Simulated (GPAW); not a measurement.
# CdSe (Cadmoselite) (P6_3mc) in GPAW: notebook

Aim: see how the results for CdSe (Cadmoselite) move with the level of theory and the settings. Levels: PBE, optPBE-vdW, M06-L. Tasks: band structure, equation of state.

Program: GPAW 26.7.0. These are calculated values, not measurements. Logs are shortened: lines on timing, memory, paths and dates and some standing lists are left out, and cuts for length are marked. The log counts tension as positive stress, the text compression.

**What was measured.**

From a printed reference work, data compilation, for a bulk crystal of CdSe at 2 K: band gap 1.841 eV.

The runs below are set against these values where they give the same quantity.

**1. The structure**

It takes space group P6_3mc (No. 186, hexagonal). Conventional cell: a = 4.300 Å, b = 4.300 Å, c = 7.020 Å, α = 90.00°, β = 90.00°, γ = 120.00°. Cd (site symmetry 3m) has 4 Se at 2.61 to 2.70 Å as nearest neighbours. Se (site symmetry 3m) is surrounded by 4 Cd at 2.61 to 2.70 Å.

**2. Band structure, PBE**

run.py reads:

```python
from ase.dft.bandgap import bandgap
from ase.io import read, write
from ase.units import GPa
from gpaw import GPAW, PW, setup_paths

setup_paths.insert(0, '.')

atoms = read('CdSe.xyz')

calc = GPAW(mode=PW(600),
            xc='PBE',
            kpts={'size': (5, 5, 3), 'gamma': True},
            occupations={'name': 'fermi-dirac', 'width': 0.05},
            nbands=31,
            convergence={'density': 1e-05, 'energy': 1e-05},
            maxiter=150,
            txt='gpaw.txt')
atoms.calc = calc
energy = atoms.get_potential_energy()
forces = atoms.get_forces()
stress = atoms.get_stress()
calc.write('gs.gpw')
write('result.traj', atoms)
print(f'Energy: {energy:.6f} eV')
print('Forces (eV/A):')
print(forces.round(4))
print('Stress (GPa):', (stress / GPa).round(3))
print('Fermi level:', round(calc.get_fermi_level(), 4), 'eV')
print(f'Gap: {bandgap(calc)[0]:.4f} eV, direct: {bandgap(calc, direct=True)[0]:.4f} eV')

path = atoms.cell.bandpath('GMKGALHA,LM,KH', npoints=100, eps=1e-4)
bs_calc = calc.fixed_density(kpts=path, symmetry='off', nbands=52,
                             convergence={'bands': 'CBM+6.0', 'eigenstates': 1e-6}, txt='bands.txt')
bs = bs_calc.band_structure()
bs.write('bs.json')
print(f'Gap on the path: {bandgap(bs_calc)[0]:.4f} eV')
```

CdSe.xyz reads:

```xyz
4
Lattice="4.3000000000 0.0000000000 0.0000000000 -2.1500000000 3.7239092363 0.0000000000 0.0000000000 0.0000000000 7.0200000000" Properties=species:S:1:pos:R:3 pbc="T T T"
Cd     2.1500000002      1.2413030786      3.5100000000
Cd    -0.0000000002      2.4826061577      0.0000000000
Se     2.1500000002      1.2413030786      6.2127000000
Se    -0.0000000002      2.4826061577      2.7027000000
```

Potentials or basis: PAW data sets generated in the run's folder for this functional, pw.

The run is started by

```console
gpaw-setup -f PBE Cd Se
OMP_NUM_THREADS=1 python run.py
```

gpaw.txt:

```text
__  _  _
 | _ |_)|_||  |
 |__||  | ||/\| - 26.7.0

Input parameters:
  mode=PW(ecut=600.0),
  convergence={'density': 1e-05, 'energy': 1e-05},
  kpts=MonkhorstPack(size=(5, 5, 3), gamma=True),
  maxiter=150,
  nbands=31,
  occupations=Occupations(name='fermi-dirac', width=0.05),
  xc=XC(name='PBE')

Diagonalizing LCAO Hamiltonian
Converting LCAO to pw mode

            Se

        Se  Cd

        Cd

Atoms  # Å, Bohr magnetons
|   | symbol |         x |        y |        z |    initial magnetic moments |
|---|--------|-----------|----------|----------|-----------------------------|
| 0 |     Cd |  2.150000 | 1.241303 | 3.510000 | ( 0.0000,  0.0000,  0.0000) |
| 1 |     Cd | -0.000000 | 2.482606 | 0.000000 | ( 0.0000,  0.0000,  0.0000) |
| 2 |     Se |  2.150000 | 1.241303 | 6.212700 | ( 0.0000,  0.0000,  0.0000) |
| 3 |     Se | -0.000000 | 2.482606 | 2.702700 | ( 0.0000,  0.0000,  0.0000) |

Unit cell  # Å
| periodic |         x |        y |        z |  lengths |     angles |
|----------|-----------|----------|----------|----------|------------|
|      yes |  4.300000 | 0.000000 | 0.000000 | 4.300000 |  90.000000 |
|      yes | -2.150000 | 3.723909 | 0.000000 | 4.300000 |  90.000000 |
|      yes |  0.000000 | 0.000000 | 7.020000 | 7.020000 | 120.000000 |

Number of symmetries: 6
Symmetry operations  # r_c * U_cc + t_c -> r_c
|   | kind |            matrix            |
|---|------|------------------------------|
| 0 |  σ   |  1, 1, 0,  0,-1, 0,  0, 0, 1 |
| 1 |  E   |  1, 0, 0,  0, 1, 0,  0, 0, 1 |
| 2 |  C3  |  0, 1, 0, -1,-1, 0,  0, 0, 1 |
| 3 |  σ   |  0,-1, 0, -1, 0, 0,  0, 0, 1 |
| 4 |  σ   | -1, 0, 0,  1, 1, 0,  0, 0, 1 |
| 5 |  C3  | -1,-1, 0,  1, 0, 0,  0, 0, 1 |

BZ-sampling:
  Number of BZ points: 75
  Number of IBZ points: 12

  Monkhorst-Pack size: [5, 5, 3]
  Monkhorst-Pack shift: [0, 0, 0]

K-points  # in reciprocal-cell coordinates
|     |                                coordinates |     weight |
|-----|--------------------------------------------|------------|
|   0 | (  0.00000000,   0.00000000,   0.00000000) | 0.01333333 |
|   1 | (  0.00000000,   0.00000000,   0.33333333) | 0.02666667 |
|   2 | (  0.20000000,   0.00000000,  -0.33333333) | 0.08000000 |
|   3 | (  0.20000000,   0.00000000,   0.00000000) | 0.08000000 |
|   4 | (  0.20000000,   0.00000000,   0.33333333) | 0.08000000 |
|   5 | (  0.40000000,  -0.20000000,   0.00000000) | 0.08000000 |
|   6 | (  0.40000000,  -0.20000000,   0.33333333) | 0.16000000 |
|   7 | (  0.40000000,   0.00000000,  -0.33333333) | 0.08000000 |
|   8 | (  0.40000000,   0.00000000,   0.00000000) | 0.08000000 |
|   9 | (  0.40000000,   0.00000000,   0.33333333) | 0.08000000 |
| ... |                                            |            |
|  11 | (  0.40000000,   0.40000000,   0.33333333) | 0.16000000 |

Plane wave coefficients: 3791
Cutoff: 600.0 eV

Spin-components: 1 (collinear spins)
Bands:           31
Projectors:      22
Spin-degeneracy: 2
Datatype:        complex128

Parallelization:
  kpt:    1
  domain: 1
  band:   1

Density:
  Valence electrons: 36.0
  Components: 1
  Grid points: [25 25 40]
  Charge: 0.0  # |e|

Potential:
  Grid points: [25 25 40]

species:
  Cd:
    name:    Cadmium
    Z:       48.0
    valence: 12
    core:    36
    charge:  0.0  # [|e|]
    compensation charges:
      type: gauss
      rc: 0.38  # [Å]
      lmax: 2
    cutoffs:
      filter: 2.12  # [Å]
      core: 2.62  # [Å]
    projectors
    | kind |    occ | energy [eV] | rcut [Å] |
    |------|--------|-------------|----------|
    |   5s |  2.000 |      -5.655 |    1.191 |
    |   5p |  0.000 |      -1.186 |    1.228 |
    |   4d | 10.000 |     -11.739 |    1.164 |
    |    s |        |      21.556 |    1.191 |
    |    p |        |      26.026 |    1.228 |
    |    d |        |      15.473 |    1.164 |

    Using partial waves for Cd as LCAO basis

  Se:
    name:    Selenium
    Z:       34.0
    valence: 6
    core:    28
    charge:  0.0  # [|e|]
    compensation charges:
      type: gauss
      rc: 0.27  # [Å]
      lmax: 2
    cutoffs:
      filter: 1.77  # [Å]
      core: 2.67  # [Å]
    projectors
    | kind |    occ | energy [eV] | rcut [Å] |
    |------|--------|-------------|----------|
    |   4s |  2.000 |     -17.277 |    0.847 |
    |   4p |  4.000 |      -6.512 |    1.005 |
    |    s |        |       9.934 |    0.847 |
    |    p |        |      20.699 |    1.005 |
    |    d |        |       0.000 |    0.847 |

    Using partial waves for Se as LCAO basis

Reference energy: -436553.305295  # eV

eigensolver:
  PPCG
  Converge bands: occupied
  niter=2

density mixing:
  MSR1-Mixer
  Pratt-step length: 0.05
  Maximum mixing coefficient: 0.75
  Old densities: 10
  SVD Regularization: 0.005
  Good broyden scale: 1.0
  Trust region scale: 1.0
  Backstep threshold: 4.0
  History deletion threshold: 6.0
  Fourier metric: weight=20.0, sigma=0.015

occupation numbers:
  Fermi-Dirac:
    width: 0.0500  # eV

poisson solver:
  ecut: 4800.0  # eV

xc functional:
  name: PBE with 2 nearest neighbor stencil

convergence criteria:
- Maximum integral of absolute [dens]ity change: 1e-05 electrons / valence electron
- Maximum [total energy] change in last 3 cyles: 1e-05 eV / valence electron
- Maximum integral of absolute [eigenst]ate change: 4e-08 eV^2 / valence electron
maximum number of iterations: 150

SCF iterations
|iter     | |      energy | eigst |  dens |
|---------|-|-------------|-------|-------|
|iter:   1| |  -12.000756 | -0.56 |       |
|iter:   2| |  -11.847980 | -2.50 | -1.17 |
|iter:   3| |  -11.297595 | -1.50 | -1.22 |
|iter:   4| |  -11.295376 | -3.29 | -1.79 |
|iter:   5| |  -11.294785 | -3.75 | -2.24 |
|iter:   6| |  -11.294857 | -5.16 | -2.93 |
|iter:   7| |  -11.294865c| -6.34 | -3.52 |
|iter:   8| |  -11.294864c| -7.07 | -4.08 |
|iter:   9| |  -11.294865c| -7.86c| -4.82 |
|iter:  10| |  -11.294865c| -8.15c| -5.27c|

Converged in 10 steps
Energy contributions relative to reference atoms: (reference = -436553.305295)

Energy contributions:
  Kinetic:          41.289411
  Coulomb:         -37.130084
  Zero:              0.100159
  External:          0.000000
  Xc:              -15.554332
  Entropy:          -0.000036
  Spinorbit:         0.000000
  ----------------------------
  Free energy:     -11.294882
  Extrapolated:    -11.294865

dipole moment: (0.000005, 0.000010, -18.329081)  # |e|*Ang

Fermi level: 4.008
Eigenvalues  # (at kpt = [0.000, 0.000, 0.000])
| band index |      eig [eV] | occ [0-2] |
|------------|---------------|-----------|
|          0 |        -8.962 |     2.000 |
|        ... |               |           |
|         10 |        -3.835 |     2.000 |
|         11 |        -3.553 |     2.000 |
|         12 |        -0.617 |     2.000 |
|         13 |         2.911 |     2.000 |
|         14 |         2.911 |     2.000 |
|         15 |         3.621 |     1.999 |
[... 8 lines left out ...]
|         24 |        10.606 |     0.000 |
|         25 |        11.335 |     0.000 |
|        ... |               |           |
|         30 |        14.640 |     0.000 |

Gap: 0.693 eV
Transition (v -> c):
  (s=0, k=0, n=17, [0.00, 0.00, 0.00]) -> (s=0, k=0, n=18, [0.00, 0.00, 0.00])
No difference between direct/indirect transitions

Forces  # eV/Ang
|        x |        y |        z |
|----------|----------|----------|
|  0.00000 | -0.00000 |  0.28459 |  # Cd   0
| -0.00000 | -0.00000 |  0.28493 |  # Cd   1
| -0.00000 |  0.00000 | -0.28481 |  # Se   2
|  0.00000 |  0.00000 | -0.28474 |  # Se   3

Stress tensor  # eV/Ang^3
|         x |         y |         z |
|-----------|-----------|-----------|
| -0.021888 |  0.000000 |  0.000000 |
|  0.000000 | -0.021888 | -0.000000 |
|  0.000000 | -0.000000 | -0.009035 |

# Writing to gs.gpw (mode='')
```

stdout:

```text
Energy: -11.294865 eV
Forces (eV/A):
[[ 0.     -0.      0.2846]
 [-0.     -0.      0.2849]
 [-0.      0.     -0.2848]
 [ 0.      0.     -0.2847]]
Stress (GPa): [-3.507 -3.507 -1.448 -0.     0.     0.   ]
Fermi level: 4.0078 eV
Gap: 0.6935 eV, direct: 0.6935 eV
Gap on the path: 0.6935 eV
```

It took 5.7 min on 1 thread of Arm Neoverse N1, shared host; peak memory 0.63 GiB.

What came out:

```
Free energy             : -11.2949 eV
Pressure                : 2.8 GPa
Largest force           : 0.285 eV/Å
Band gap on the k mesh  : 0.69 eV, direct
Band gap along the path : 0.69 eV, direct
```

Forces on the atoms (eV/Å):
```
Cd   0.000  0.000  0.285
Cd   0.000  0.000  0.285
Se   0.000  0.000 -0.285
Se   0.000  0.000 -0.285
```

Levels at the corners of the path, in eV from the valence-band top:
```
point  band 14  band 15  band 16  band 17  band 18  band 19  band 20  band 21  band 22  band 23
    Γ    -0.72    -0.72    -0.01     0.00     0.00     0.69     2.11     5.86     5.86     6.11
    M    -3.73    -2.58    -1.87    -1.25    -0.84     3.22     3.30     4.80     6.13     6.64
    K    -3.86    -3.08    -1.80    -1.80    -1.79     4.39     4.79     4.79     7.04     7.04
    Γ    -0.72    -0.72    -0.01     0.00     0.00     0.69     2.11     5.86     5.86     6.11
    A    -2.57    -0.38    -0.38    -0.38    -0.38     2.32     2.32     5.80     5.80     6.24
    L    -4.25    -1.39    -1.39    -1.30    -1.30     2.98     2.98     4.78     4.78     7.75
    H    -4.14    -2.50    -2.50    -1.07    -1.07     3.79     3.79     5.91     5.91     6.20
    A    -2.57    -0.38    -0.38    -0.38    -0.38     2.32     2.32     5.80     5.80     6.24
    L    -4.25    -1.39    -1.39    -1.30    -1.30     2.98     2.98     4.78     4.78     7.75
    M    -3.73    -2.58    -1.87    -1.25    -0.84     3.22     3.30     4.80     6.13     6.64
    K    -3.86    -3.08    -1.80    -1.80    -1.79     4.39     4.79     4.79     7.04     7.04
    H    -4.14    -2.50    -2.50    -1.07    -1.07     3.79     3.79     5.91     5.91     6.20
```

**3. Equation of state, optPBE-vdW**

run.py reads:

```python
from ase.eos import EquationOfState
from ase.io import Trajectory, read
from ase.units import GPa
from gpaw import GPAW, PW

atoms = read('POSCAR')

traj = Trajectory('eos.traj', 'w')
volumes, energies = [], []
for x in [0.94, 0.96, 0.98, 1.0, 1.02, 1.04, 1.06]:
    a = atoms.copy()
    a.set_cell(atoms.cell * x**(1 / 3), scale_atoms=True)
    calc = GPAW(mode=PW(600),
                xc={'name': 'optPBE-vdW', 'backend': 'libvdwxc'},
                kpts={'size': (5, 5, 3), 'gamma': True},
                occupations={'name': 'fermi-dirac', 'width': 0.05},
                nbands=31,
                convergence={'density': 1e-05, 'energy': 1e-05},
                maxiter=150,
                txt=f'eos-{x:.2f}.txt')
    a.calc = calc
    energies.append(a.get_potential_energy(force_consistent=True))
    volumes.append(a.get_volume())
    calc.write(f'eos-{x:.2f}.gpw')
    traj.write(a)
    print(f'{x:.2f} {volumes[-1]:10.4f} A^3 {energies[-1]:14.6f} eV', flush=True)

v0, e0, B = EquationOfState(volumes, energies, eos='birchmurnaghan').fit()
print(f'V0 = {v0:.4f} A^3, E0 = {e0:.6f} eV, B0 = {B / GPa:.2f} GPa')
```

POSCAR reads:

```
CdSe
1.0
    4.3000000000      0.0000000000      0.0000000000
   -2.1500000000      3.7239092363      0.0000000000
    0.0000000000      0.0000000000      7.0200000000
Cd Se
2 2
Direct
    0.6666666667      0.3333333333      0.5000000000
    0.3333333333      0.6666666667      0.0000000000
    0.6666666667      0.3333333333      0.8850000000
    0.3333333333      0.6666666667      0.3850000000
```

Potentials or basis: GPAW PAW data sets (gpaw-data 1.2.1), pw.

The run is started by

```console
OMP_NUM_THREADS=1 python run.py
```

Run time: 2.9 min. Hardware: 1 thread of Arm Neoverse V1, shared host; peak memory 0.42 GiB.

The run converged. Its results:

| Quantity | Value |
| --- | --- |
| Equilibrium volume | 30.41 Å³/atom (rough: see the caveat) |
| Bulk modulus at fixed shape and positions | 42 GPa (rough) |

Energy against volume, from the lowest point:
```tsv
volume (Å³/atom)	energy (meV/atom)
26.416	89.23
26.978	62.72
27.540	41.45
28.102	25.09
28.665	13.05
29.227	4.78
29.789	0.00
```

Caveat: the minimum lies near or beyond the end of the volumes run; the cell was scaled at fixed shape and fractional positions, which overstates the stiffness of a crystal with free parameters, most of all of layers and chains; the PAW data sets were made with another functional, which shifts forces and pressure a little.

(Part 1 of 2 ends here.)
